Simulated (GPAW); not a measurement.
# PbO (Litharge) (P4/nmm) in GPAW: further runs

The runs below take PbO (Litharge) through single point, with PBE, LDA.

All numbers are computed with GPAW 26.7.0; they aren't measurements. Logs are shortened: lines on timing, memory, paths and dates and some standing lists are left out, and cuts for length are marked. The log counts tension as positive stress, the text compression.

## Step 1: The crystal as given

The structure is tetragonal, space group P4/nmm (No. 129). Conventional cell: a = 3.990 Å, b = 3.990 Å, c = 5.010 Å, α = 90.00°, β = 90.00°, γ = 90.00°. Around Pb (site symmetry 4mm) lie 4 O at 2.33 Å. Around O (site symmetry -4m2) lie 4 Pb at 2.33 Å.

## Step 2: Single point, PBE

File run.py:

```python
from ase.dft.bandgap import bandgap
from ase.io import read, write
from ase.units import GPa
from gpaw import GPAW, PW

atoms = read('POSCAR')

calc = GPAW(mode=PW(550),
            xc='PBE',
            kpts={'size': (6, 6, 5), 'gamma': True},
            occupations={'name': 'fermi-dirac', 'width': 0.05},
            nbands=33,
            maxiter=120,
            txt='gpaw.txt')
atoms.calc = calc
energy = atoms.get_potential_energy()
forces = atoms.get_forces()
stress = atoms.get_stress()
calc.write('gs.gpw')
write('result.traj', atoms)
print(f'Energy: {energy:.6f} eV')
print('Forces (eV/A):')
print(forces.round(4))
print('Stress (GPa):', (stress / GPa).round(3))
print('Fermi level:', round(calc.get_fermi_level(), 4), 'eV')
print(f'Gap: {bandgap(calc)[0]:.4f} eV, direct: {bandgap(calc, direct=True)[0]:.4f} eV')
```

File POSCAR:

```
PbO
1.0
    3.9900000000      0.0000000000      0.0000000000
    0.0000000000      3.9900000000      0.0000000000
    0.0000000000      0.0000000000      5.0100000000
Pb O
2 2
Direct
    0.5000000000      0.0000000000      0.7600000000
    0.0000000000      0.5000000000      0.2400000000
    0.5000000000      0.5000000000      0.0000000000
    0.0000000000      0.0000000000      0.0000000000
```

Potentials or basis: GPAW PAW data sets (gpaw-data 1.2.1), pw.

Run with:

```
OMP_NUM_THREADS=1 python run.py
```

gpaw.txt:

```text
__  _  _
 | _ |_)|_||  |
 |__||  | ||/\| - 26.7.0

Input parameters:
  mode=PW(ecut=550.0),
  kpts=MonkhorstPack(size=(6, 6, 5), gamma=True),
  maxiter=120,
  nbands=33,
  occupations=Occupations(name='fermi-dirac', width=0.05),
  xc=XC(name='PBE')

Diagonalizing LCAO Hamiltonian
Converting LCAO to pw mode
   .---------.
  /|         |
 * |         |
 | |  Pb     |
 | |         |
 | |         |
 |Pb---------.
 |/    O    /
 O---------*

Atoms  # Å, Bohr magnetons
|   | symbol |        x |        y |        z |    initial magnetic moments |
|---|--------|----------|----------|----------|-----------------------------|
| 0 |     Pb | 1.995000 | 0.000000 | 3.807600 | ( 0.0000,  0.0000,  0.0000) |
| 1 |     Pb | 0.000000 | 1.995000 | 1.202400 | ( 0.0000,  0.0000,  0.0000) |
| 2 |      O | 1.995000 | 1.995000 | 0.000000 | ( 0.0000,  0.0000,  0.0000) |
| 3 |      O | 0.000000 | 0.000000 | 0.000000 | ( 0.0000,  0.0000,  0.0000) |

Unit cell  # Å
| periodic |        x |        y |        z |  lengths |    angles |
|----------|----------|----------|----------|----------|-----------|
|      yes | 3.990000 | 0.000000 | 0.000000 | 3.990000 | 90.000000 |
|      yes | 0.000000 | 3.990000 | 0.000000 | 3.990000 | 90.000000 |
|      yes | 0.000000 | 0.000000 | 5.010000 | 5.010000 | 90.000000 |

Number of symmetries: 8
Symmetry operations  # r_c * U_cc + t_c -> r_c
|   | kind |            matrix            |
|---|------|------------------------------|
| 0 |  E   |  1, 0, 0,  0, 1, 0,  0, 0, 1 |
| 1 |  σ   |  1, 0, 0,  0,-1, 0,  0, 0, 1 |
| 2 |  C2  |  0, 1, 0,  1, 0, 0,  0, 0,-1 |
| 3 |  S4  |  0, 1, 0, -1, 0, 0,  0, 0,-1 |
| 4 |  S4  |  0,-1, 0,  1, 0, 0,  0, 0,-1 |
| 5 |  C2  |  0,-1, 0, -1, 0, 0,  0, 0,-1 |
| 6 |  σ   | -1, 0, 0,  0, 1, 0,  0, 0, 1 |
| 7 |  C2  | -1, 0, 0,  0,-1, 0,  0, 0, 1 |

BZ-sampling:
  Number of BZ points: 180
  Number of IBZ points: 30

  Monkhorst-Pack size: [6, 6, 5]
  Monkhorst-Pack shift: [0.08333333333333333, 0.08333333333333333, 0.0]

K-points  # in reciprocal-cell coordinates
|     |                                coordinates |     weight |
|-----|--------------------------------------------|------------|
|   0 | (  0.00000000,   0.00000000,   0.00000000) | 0.00555556 |
|   1 | (  0.00000000,   0.00000000,   0.20000000) | 0.01111111 |
|   2 | (  0.00000000,   0.00000000,   0.40000000) | 0.01111111 |
|   3 | (  0.16666667,   0.00000000,   0.00000000) | 0.02222222 |
|   4 | (  0.16666667,   0.00000000,   0.20000000) | 0.04444444 |
|   5 | (  0.16666667,   0.00000000,   0.40000000) | 0.04444444 |
|   6 | (  0.16666667,   0.16666667,   0.00000000) | 0.02222222 |
|   7 | (  0.16666667,   0.16666667,   0.20000000) | 0.04444444 |
|   8 | (  0.16666667,   0.16666667,   0.40000000) | 0.04444444 |
|   9 | (  0.33333333,   0.00000000,   0.00000000) | 0.02222222 |
| ... |                                            |            |
|  29 | (  0.50000000,   0.50000000,   0.40000000) | 0.01111111 |

Plane wave coefficients: 2353
Cutoff: 550.0 eV

Spin-components: 1 (collinear spins)
Bands:           33
Projectors:      22
Spin-degeneracy: 2
Datatype:        complex128

Parallelization:
  kpt:    1
  domain: 1
  band:   1

Density:
  Valence electrons: 40.0
  Components: 1
  Grid points: [24 24 28]
  Charge: 0.0  # |e|

Potential:
  Grid points: [24 24 28]

species:
  Pb:
    name:    Lead
    Z:       82.0
    valence: 14
    core:    68
    charge:  0.0  # [|e|]
    compensation charges:
      type: gauss
      rc: 0.38  # [Å]
      lmax: 2
    cutoffs:
      filter: 2.36  # [Å]
      core: 2.43  # [Å]
    projectors
    | kind |    occ | energy [eV] | rcut [Å] |
    |------|--------|-------------|----------|
    |   6s |  2.000 |     -11.969 |    1.259 |
    |   6p |  2.000 |      -3.506 |    1.275 |
    |   5d | 10.000 |     -21.211 |    1.217 |
    |    s |        |      15.243 |    1.259 |
    |    p |        |      23.705 |    1.275 |
    |    d |        |       6.001 |    1.217 |

    Using partial waves for Pb as LCAO basis

  O:
    name:    Oxygen
    Z:       8.0
    valence: 6
    core:    2
    charge:  0.0  # [|e|]
    compensation charges:
      type: gauss
      rc: 0.21  # [Å]
      lmax: 2
    cutoffs:
      filter: 1.17  # [Å]
      core: 0.83  # [Å]
    projectors
    | kind |    occ | energy [eV] | rcut [Å] |
    |------|--------|-------------|----------|
    |   2s |  2.000 |     -23.961 |    0.688 |
    |   2p |  4.000 |      -9.029 |    0.598 |
    |    s |        |       3.251 |    0.688 |
    |    p |        |      18.182 |    0.598 |
    |    d |        |       0.000 |    0.619 |

    Using partial waves for O as LCAO basis

Reference energy: -1138630.631331  # eV

eigensolver:
  PPCG
  Converge bands: occupied
  niter=2

density mixing:
  MSR1-Mixer
  Pratt-step length: 0.05
  Maximum mixing coefficient: 0.75
  Old densities: 10
  SVD Regularization: 0.005
  Good broyden scale: 1.0
  Trust region scale: 1.0
  Backstep threshold: 4.0
  History deletion threshold: 6.0
  Fourier metric: weight=20.0, sigma=0.015

occupation numbers:
  Fermi-Dirac:
    width: 0.0500  # eV

poisson solver:
  ecut: 4400.0  # eV

xc functional:
  name: PBE with 2 nearest neighbor stencil

convergence criteria:
- Maximum [total energy] change in last 3 cyles: 0.0005 eV / valence electron
- Maximum integral of absolute [dens]ity change: 0.0001 electrons / valence electron
- Maximum integral of absolute [eigenst]ate change: 4e-08 eV^2 / valence electron
maximum number of iterations: 120

SCF iterations
|iter     | |      energy | eigst |  dens |
|---------|-|-------------|-------|-------|
|iter:   1| |  -26.045631 | +0.04 |       |
|iter:   2| |  -24.694098 | -1.28 | -0.97 |
|iter:   3| |  -22.071502 | -0.67 | -1.03 |
|iter:   4| |  -22.038298 | -2.64 | -1.51 |
|iter:   5| |  -22.034874 | -2.61 | -1.72 |
|iter:   6| |  -22.034933c| -3.62 | -2.54 |
|iter:   7| |  -22.035159c| -4.72 | -2.95 |
|iter:   8| |  -22.035115c| -5.15 | -3.22 |
|iter:   9| |  -22.035109c| -6.29 | -3.73 |
|iter:  10| |  -22.035109c| -7.21 | -4.36c|
|iter:  11| |  -22.035109c| -7.45c| -4.72c|

Converged in 11 steps
Energy contributions relative to reference atoms: (reference = -1138630.631331)

Energy contributions:
  Kinetic:          41.043556
  Coulomb:         -39.593820
  Zero:             -0.045945
  External:          0.000000
  Xc:              -23.438899
  Entropy:          -0.000001
  Spinorbit:         0.000000
  ----------------------------
  Free energy:     -22.035109
  Extrapolated:    -22.035109

dipole moment: (-27.962933, -27.962933, -28.214937)  # |e|*Ang

Fermi level: 6.210
Eigenvalues  # (at kpt = [0.000, 0.000, 0.000])
| band index |      eig [eV] | occ [0-2] |
|------------|---------------|-----------|
|          0 |       -12.664 |     2.000 |
|        ... |               |           |
|         12 |        -1.458 |     2.000 |
|         13 |        -1.072 |     2.000 |
|         14 |         1.419 |     2.000 |
|         15 |         1.419 |     2.000 |
|         16 |         3.934 |     2.000 |
|         17 |         4.011 |     2.000 |
[... 8 lines left out ...]
|         26 |        13.085 |     0.000 |
|         27 |        13.669 |     0.000 |
|        ... |               |           |
|         32 |        21.773 |     0.000 |

Gap: 1.124 eV
Transition (v -> c):
  (s=0, k=0, n=19, [0.00, 0.00, 0.00]) -> (s=0, k=27, n=20, [0.50, 0.50, 0.00])
Direct/indirect transitions are different
Direct gap: 2.131 eV
Transition at: (s=0, k=27, n=19, [0.50, 0.50, 0.00])

Forces  # eV/Ang
|        x |       y |        z |
|----------|---------|----------|
|  0.00000 | 0.00000 |  0.08075 |  # Pb   0
|  0.00000 | 0.00000 | -0.08075 |  # Pb   1
|  0.00000 | 0.00000 |  0.00000 |  # O    2
| -0.00000 | 0.00000 |  0.00000 |  # O    3

Stress tensor  # eV/Ang^3
|        x |        y |        z |
|----------|----------|----------|
| 0.012324 | 0.000000 | 0.000000 |
| 0.000000 | 0.012324 | 0.000000 |
| 0.000000 | 0.000000 | 0.017386 |

# Writing to gs.gpw (mode='')
```

stdout:

```text
Energy: -22.035109 eV
Forces (eV/A):
[[ 0.      0.      0.0808]
 [ 0.      0.     -0.0808]
 [ 0.      0.      0.    ]
 [-0.      0.      0.    ]]
Stress (GPa): [1.974 1.974 2.786 0.    0.    0.   ]
Fermi level: 6.2098 eV
Gap: 1.1236 eV, direct: 2.1314 eV
```

Wall time 42 s (1 thread of Arm Neoverse V2, shared host); peak memory 0.19 GiB.

The run converged, but some of its settings lie outside the range that counts as converged, so its numbers aren't taken as properties of the crystal.

Results:

```yaml
Free_energy: -22.0351 eV
Pressure: -2.2 GPa
Largest_force: 0.081 eV/Å
Band_gap_on_the_k_mesh: 1.12 eV, indirect (least direct gap 2.13 eV)
```

Caveat: the cutoff is short for stress and forces, so pressures can be off by a GPa or more; spin-orbit coupling is left out, which as a rule narrows the gap of such compounds by several tenths of an eV; an odd mesh through Γ misses points on the zone boundary, where band edges often lie.

## Step 3: Single point, LDA

run.py, as its differences from that of step 2:

```diff
@@ -1,3 +1,4 @@
+from ase import Atoms
 from ase.dft.bandgap import bandgap
-from ase.io import read, write
+from ase.io import write
 from ase.units import GPa
@@ -5,6 +6,14 @@
 
-atoms = read('POSCAR')
+atoms = Atoms(['Pb', 'Pb', 'O', 'O'],
+              cell=[[3.99, 0.0, 0.0],
+                    [0.0, 3.99, 0.0],
+                    [0.0, 0.0, 5.01]],
+              scaled_positions=[[0.5, 0.0, 0.76],
+                                [0.0, 0.5, 0.24],
+                                [0.5, 0.5, 0.0],
+                                [0.0, 0.0, 0.0]],
+              pbc=True)
 
 calc = GPAW(mode=PW(550),
-            xc='PBE',
+            xc='LDA',
             kpts={'size': (6, 6, 5), 'gamma': True},
```

Potentials or basis: the program's PAW data sets (release 1.2.1) made for this functional, pw.

Run with:

```
OMP_NUM_THREADS=1 python run.py
```

Run time: 42 s. Hardware: 1 thread of Arm Neoverse V2, shared host; peak memory 0.2 GiB.

These settings aren't checked as converged: the numbers below hold their error.

Results:

- Free energy: -25.0067 eV
- Pressure: -9.0 GPa
- Largest force: 0.668 eV/Å
- Band gap on the k mesh: 1.10 eV, indirect (least direct gap 2.06 eV)

Caveat: the cutoff is short for stress and forces, so pressures can be off by a GPa or more; spin-orbit coupling is left out, which as a rule narrows the gap of such compounds by several tenths of an eV; an odd mesh through Γ misses points on the zone boundary, where band edges often lie.
